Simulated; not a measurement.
TiPd under changes of volume

One of the cells (15.313 Å³/atom); the others are scaled copies at fixed shape and fractional positions:

```xyz
2
Lattice="2.8147 0.0000 0.0000 0.0000 2.8147 0.0000 0.0000 0.0000 3.8658" Properties=species:S:1:pos:R:3 pbc="T T T"
Pd    1.4074    1.4074    1.9329
Ti    0.0000    0.0000    0.0000
```

The cell comes from a database or a generator and needn't be the stable form of this composition.

| Item | Value |
| --- | --- |
| Program | unnamed code |
| Functional | r2SCAN |
| Potentials or basis | built-in PAW |
| Cutoff | 500 eV (not typed: the program's choice for these potentials) |
| k mesh | 9 × 9 × 7 |
| Occupations | fermi-dirac, width 0.05 eV |
| Spin | no spin polarisation |

| volume (Å³/atom) | energy over the lowest point (meV/atom) | pressure (GPa) |
| --- | --- | --- |
| 14.395 | 31.07 | 11.8 |
| 14.701 | 12.96 | 7.4 |
| 15.007 | 2.89 | 3.4 |
| 15.313 | 0.00 | -0.2 |
| 15.620 | 3.58 | -3.4 |
| 15.926 | ? | ? |
| 16.232 | 27.42 | -8.8 |

Question: What does the run at 15.926 Å³/atom give?

Answer: Energy over the lowest point 12.93 meV/atom; pressure -6.2 GPa.

Worked out: A Birch-Murnaghan fit of order 3 (a polynomial in V^(-2/3)) to the other rows has its minimum at 15.29 Å³/atom with B0 = V·E''(V) = 170 GPa and B' = 4.5 at fixed shape and positions, which overstates the stiffness. It gives 12.92 meV/atom at 15.926 Å³/atom, against the run's 12.93, and -dE/dV = -6.3 GPa, against -6.2.

Energies are extrapolated to zero smearing.

Caveats: the PAW data sets come from PBE, with cores solved anew for the run's functional, which leaves a small shift of forces and pressure.

Time and hardware: 7 timed runs behind this (r2SCAN single point; inputs of 2 atoms) took 4.3 to 6.1 s of wall time each (median 5 s), on one thread of Intel Xeon at 2.3 GHz. Launch command: `dft run input.yaml --threads 1 --pin off --max-ram 3584MiB --backend cpu --events-out ev --progress --plain --runs-dir out`. The hosts were shared with other jobs. The program was a development build.
